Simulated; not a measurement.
## H4OF2 — ¹⁷O NMR of the central transition

Cell: a structure deposited in the COD, its atoms then relaxed with PBE in this cell.

```cif
data_H4OF2
_symmetry_space_group_name_H-M 'P2_1/c'
_symmetry_Int_Tables_number 14
_cell_length_a 3.4710
_cell_length_b 6.0090
_cell_length_c 11.3700
_cell_angle_alpha 90.000
_cell_angle_beta 96.800
_cell_angle_gamma 90.000
loop_
_atom_site_label
_atom_site_type_symbol
_atom_site_symmetry_multiplicity
_atom_site_Wyckoff_symbol
_atom_site_fract_x
_atom_site_fract_y
_atom_site_fract_z
H1 H 4 e 0.0789 0.3511 0.3851
H5 H 4 e 0.2669 0.3059 0.0555
H9 H 4 e 0.3323 0.3970 0.1972
H13 H 4 e 0.5969 0.1845 0.1543
O O 4 e 0.4618 0.3324 0.1278
F21 F 4 e 0.1951 0.4868 0.3038
F25 F 4 e 0.9774 0.2508 0.4474
```

One atom of each set is listed.

The numbers come from a DFT calculation (PBE, plane waves and PAW, scalar-relativistic, 420 eV cutoff, Γ-centred 6×4×2 k-points, Fermi–Dirac smearing 0.02 eV).

¹⁷O has I = 5/2 and Q = -25.58 mb (Pyykkö 2018); at 16.4 T its Larmor frequency is ν₀ = 94.7 MHz. Only the quadrupole interaction is simulated: positions count from each site's isotropic chemical shift, and J coupling is left out, as are shift anisotropy and dipolar coupling, which fast spinning averages.

Simulated pattern of one O site (fast magic-angle spinning, Gaussian broadening 0.5 kHz):

| offset (kHz) | height |
| --- | --- |
| -10.579 | 0 |
| -10.149 | 4 |
| -9.718 | 7 |
| -9.288 | 7 |
| -8.857 | 7 |
| -8.427 | 8 |
| -7.997 | 8 |
| -7.566 | 8 |
| -7.136 | 10 |
| -6.705 | 35 |
| -6.275 | 83 |
| -5.844 | 79 |
| -5.414 | 60 |
| -4.983 | 53 |
| -4.553 | 50 |
| -4.122 | 50 |
| -3.692 | 51 |
| -3.261 | 54 |
| -2.831 | 59 |
| -2.400 | 71 |
| -1.970 | 100 |
| -1.539 | 97 |
| -1.109 | 34 |
| -0.678 | 2 |

**Question.** Which |C_Q| and η does the pattern imply?

**Answer.** The pattern spans 9.03 kHz before broadening and its centre of gravity is at -4.09 kHz, which fixes P_Q; the places of the horns and steps fix η. That gives P_Q = 8.03 MHz, |C_Q| = 8.02 MHz and η = 0.10. The sign of C_Q can't be read from the pattern.

At O V_zz stands upright on the plane through its three neighbours (within 2°).

Time and hardware: the run behind this (28 atoms in its input) needed 3.8 min on one thread of Arm Neoverse V1. Command: `dft run input.yaml --threads 1 --pin off --max-ram 3072MiB --backend cpu --events-out ev --progress --plain --runs-dir out`. The host was shared, and the program was a development build.
